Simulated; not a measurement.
# LaHg: one input, then a changed one

The geometry is COD entry 1537926, unchecked; take it as a test cell.

First run: DFT, r2SCAN, all-electron LAPW, scalar-relativistic.

Command: `dft run input.yaml --threads 1 --pin off --max-ram 2048MiB --backend cpu --events-out ev --progress --plain --runs-dir out` The run took about 46 s on 1 thread of a shared machine.

```yaml
crystal:
  lattice:
    - [3.864, 0.0, 0.0]
    - [0.0, 3.864, 0.0]
    - [0.0, 0.0, 3.864]
  atoms:
    - { symbol: La, position: [0.5, 0.5, 0.5] }
    - { symbol: Hg, position: [0.0, 0.0, 0.0] }
kpoints:
  mp_grid: { grid: [9, 9, 9] }
scf:
  occupations: { method: fermi_dirac, width: 0.05 }
hamiltonian:
  xc: r2scan
  pseudopotentials: { kind: all_electron, lapw: { basis_error: 0.001 } }
output:
  forces: true
  stress: true
relax:
  f_tol: 0.005
  max_steps: 80
  cell: {}
```

Result: converged; relaxed volume 29.719 Å³/atom; 27 SCF iterations in all.

Spin–orbit coupling is left out, though it moves levels of the heavy atoms by tenths of an eV or more.

The input is then changed:

```diff
@@ -10,7 +10,8 @@
   mp_grid: { grid: [9, 9, 9] }
 scf:
-  occupations: { method: fermi_dirac, width: 0.05 }
+  occupations: { method: tetrahedron }
+  lower_state_search: "off"
 hamiltonian:
-  xc: r2scan
+  xc: revpbe
   pseudopotentials: { kind: all_electron, lapw: { basis_error: 0.001 } }
 output:
```

(1) What does the second run give?

Answers

(1) It converged; relaxed volume 30.885 Å³/atom; 33 SCF iterations in all.
